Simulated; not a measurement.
Wanted: the native input for a run.

| Quantity | Value |
| --- | --- |
| Task | relaxation of cell and atoms |
| Functional | RPBE |
| Dispersion | D3(BJ) |
| Potentials or basis | built-in PAW |
| Cutoff | 420 eV (not typed: the program's choice for these potentials) |
| k mesh | 8 × 8 × 8 |
| Occupations | fermi-dirac, width 0.05 eV |
| Spin | no spin polarisation |

Sb:

```
CELL_PARAMETERS angstrom
3.16000 0.00000 0.00000
0.00000 3.16000 0.00000
0.00000 0.00000 3.16000
ATOMIC_POSITIONS crystal
Sb 0.00000 0.00000 0.00000
```

This isn't the form of Sb at room conditions, which is rhombohedral.

The input as run:

input.yaml

```yaml
crystal:
  lattice:
    - [3.16, 0.0, 0.0]
    - [0.0, 3.16, 0.0]
    - [0.0, 0.0, 3.16]
  atoms:
    - { symbol: Sb, position: [0.0, 0.0, 0.0] }
hamiltonian:
  xc: rpbe
  pseudopotentials: { kind: paw }
  dispersion: d3bj
kpoints:
  mp_grid: { grid: [8, 8, 8] }
scf:
  occupations: { method: fermi_dirac, width: 0.05 }
output:
  forces: true
  stress: true
  eigenvalues: true
relax:
  f_tol: 0.01
  max_steps: 40
  cell: { stress_tol: 0.05 }
```

Potentials or basis: built-in PAW.

Launch:

```bash
$ dft run input.yaml --threads 2 --pin off --max-ram 5632MiB --backend cpu --events-out ev --progress --plain --runs-dir out
```

Results of the run:

The relaxed volume is 23.20 Å³/atom and the relaxed cell is a = 2.852 Å, b = 2.852 Å, c = 2.852 Å, α = 90.00°, β = 90.00°, γ = 90.00°. The space group after relaxing (to 0.05 Å) is Pm-3m (No. 221) and the energy gained by relaxing is 560.1 meV/atom. The ionic steps are 4, the pressure after relaxing is 0.0 GPa and the band gap on the k mesh is none (metal or under the smearing width).

Caveat: the volume moved by over 15 %; the plane-wave basis is chosen anew once the cell has moved, so the energies of steps on either side of that aren't comparable; the volume moved by -26 % from the deposited cell, more than functionals usually miss; pairwise dispersion overbinds metals, which lowers pressure and volume; the PAW data sets come from PBE, with cores solved anew for the run's functional, which leaves a small shift of forces and pressure.

Wall time 2.5 s on 2 threads of Arm Neoverse V1, on a shared host, peak memory 0.28 GiB.
